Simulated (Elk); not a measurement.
Core levels of LiBr

```xyz
2
Lattice="0.0000 2.7227 2.7227 2.7227 0.0000 2.7227 2.7227 2.7227 0.0000" Properties=species:S:1:pos:R:3 pbc="T T T"
Li    0.0000    0.0000    0.0000
Br    2.7227    2.7227    2.7227
```

Atoms are numbered in the order listed.

Conventional cell: a = 5.445 Å, b = 5.445 Å, c = 5.445 Å, α = 90.00°, β = 90.00°, γ = 90.00°. Li (atom 1) is surrounded by 6 Br at 2.72 Å. Br (atom 2) is surrounded by 6 Li at 2.72 Å.

Structure from Materials Project entry mp-23259 (possibly hypothetical), not relaxed further.

Computed with DFT, PBE, all-electron APW+lo, Dirac cores, scalar-relativistic bands in Elk 11.2.3 with local patches.

Settings: a Γ-centred 9×9×9 k mesh, Fermi–Dirac smearing of 0.0136 eV, R·Kmax = 8 on the mean sphere radius, lmax = 10, no spin polarisation; no run of a second program bears this one out, and levels, gaps and moments can depend on Elk's basis and start.

Levels are Kohn–Sham eigenvalues in eV below the valence-band top. Cores are solved by the Dirac equation on point nuclei, without Breit or QED terms; the bands are scalar-relativistic. These are initial-state values: measured binding energies are usually larger (except deep s levels of the heaviest atoms), while splittings and shifts carry over better.

(1) List the core levels of Br2.

(2) What are the spin–orbit splittings of the core shells of Br2?

Shifts from these values (positive: deeper below the valence-band top) under changes of the run:

```csv
change,Br2 1s (eV),Br2 3p3/2 (eV)
volume scaled by 0.9405,+0.06,+0.08
volume scaled by 0.97,+0.03,+0.04
```

## Answers

(1) 1s 13305.8, 2s 1724.51, 2p1/2 1552.14, 2p3/2 1504.64, 3s 230.17, 3p1/2 170.24, 3p3/2 163.41.

(2) 2p 47.5 eV, 3p 6.8 eV.

Timing: 3 timed runs behind this (inputs of 2 atoms) needed 24 to 36 s of wall time each, on one thread of Arm Neoverse V1 (where recorded). Launch command of the longest: `OMP_NUM_THREADS=1 elk`. Some hosts were shared with other jobs, which can slow a run.
